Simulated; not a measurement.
A crystal relaxed with r2SCAN has space group P-3m1 (No. 164) and a = 5.781 Å, c = 7.103 Å.

| atom | site | x | y | z |
| --- | --- | --- | --- | --- |
| Xx | 2d | 0.3333 | 0.6667 | 0.6638 |
| Xx | 1a | 0.0000 | 0.0000 | 0.0000 |
| Mg | 1b | 0.0000 | 0.0000 | 0.5000 |
| Ta | 2d | 0.3333 | 0.6667 | 0.1770 |
| O | 6i | 0.8281 | 0.1719 | 0.6752 |
| O | 3e | 0.5000 | 0.0000 | 0.0000 |

r2SCAN gives an indirect gap of 3.89 eV, from A to Γ; the least direct gap is 4.07 eV at Γ. The HSE06 gap is indirect, 4.89 eV (A to Γ), below the direct gap of 5.07 eV at Γ. With PBE the valence top lies at A and the conduction bottom at Γ, 3.45 eV higher; the smallest vertical gap, at Γ, is 3.62 eV. Meshes: r2SCAN 6×6×4, HSE06 6×6×2, PBE 6×6×4. r2SCAN's ε∞ is 4.3 along x and y, 4.2 along z.

Task: Which element is Xx?
A. Ba
B. Ca
C. Be
D. Sr

Result: A. Xx is Ba: Ba3MgTa2O9 (P-3m1) from a database structure. Around Ba lie 12 O at 2.89–2.91 Å; around Ba lie 12 O at 2.88–2.89 Å; around Mg lie 6 O at 2.12 Å; around Ta lie 6 O at 1.93–2.09 Å; around O lie 1 Ta at 1.93 Å and 1 Mg at 2.12 Å and 4 Ba at 2.88–2.90 Å; around O lie 2 Ta at 2.09 Å and 4 Ba at 2.89–2.91 Å.

Spin-unpolarised throughout; all numbers are computed.

No spin-orbit coupling is included; it can move band edges with weight on the heavy atoms by tenths of an eV.

The meshes of the hybrids are coarse, so their gaps aren't converged to the digits shown.

For a response run the program warns that the ground state's bands aren't all converged, so ε∞ carries an extra error.

Run times: 7 timed runs behind this (inputs of 15 atoms) needed 50 s to 5.9 min of wall time each (median 97 s), on one NVIDIA H100 GPU, with 2 threads of AMD EPYC 7R13 (Zen 3). Among them: r2SCAN single point, 50 s; PBE band structure, 89 s; r2SCAN relaxation, 90 s; PBE relaxation, 97 s; HSE06 single point, 5.9 min. This isn't a like-for-like benchmark. The hosts were shared, and the program was a development build.
